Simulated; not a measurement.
Ag under changes of volume

One of the cells (17.048 Å³/atom); the others are scaled copies at fixed shape and fractional positions:

```
Ag
1.0
     0.00000    2.04275    2.04275
     2.04275    0.00000    2.04275
     2.04275    2.04275    0.00000
Ag
1
Direct
  0.00000 0.00000 0.00000
```

- Program: an electronic-structure code
- Functional: r2SCAN
- Potentials or basis: all-electron LAPW, scalar-relativistic
- Cutoff: 240 eV (chosen from the basis error)
- Basis error allowed: 0.001 eV/atom
- k mesh: 11 × 11 × 11
- Occupations: fermi-dirac, width 0.05 eV
- Spin: no spin polarisation

| volume (Å³/atom) | energy over the lowest point (meV/atom) | pressure (GPa) |
| --- | --- | --- |
| 16.025 | 31.66 | 9.4 |
| 16.366 | 15.28 | 6.3 |
| 16.707 | ? | ? |
| 17.048 | 0.23 | 1.2 |
| 17.389 | 0.00 | -0.8 |
| 17.730 | 3.69 | -2.5 |
| 18.071 | 10.82 | -4.1 |

Question: What does the run at 16.707 Å³/atom give?

Answer: Energy over the lowest point 5.10 meV/atom; pressure 3.6 GPa.

Worked out: A Birch-Murnaghan fit of order 3 (a polynomial in V^(-2/3)) to the other rows has its minimum at 17.24 Å³/atom with B0 = V·E''(V) = 101 GPa and B' = 6.6. It gives 5.09 meV/atom at 16.707 Å³/atom, against the run's 5.10, and -dE/dV = 3.5 GPa, against 3.6.

Energies are extrapolated to zero smearing.

Run times: 7 timed runs behind this (r2SCAN single point) took 4 to 4.4 s of wall time each (median 4.2 s), on one thread of Intel Xeon Platinum 8488C (Sapphire Rapids). Launch command: `dft run input.yaml --threads 1 --pin off --max-ram 3072MiB --backend cpu --events-out ev --progress --plain --runs-dir out`. The hosts were shared, so the times are rough. The program was a development build.
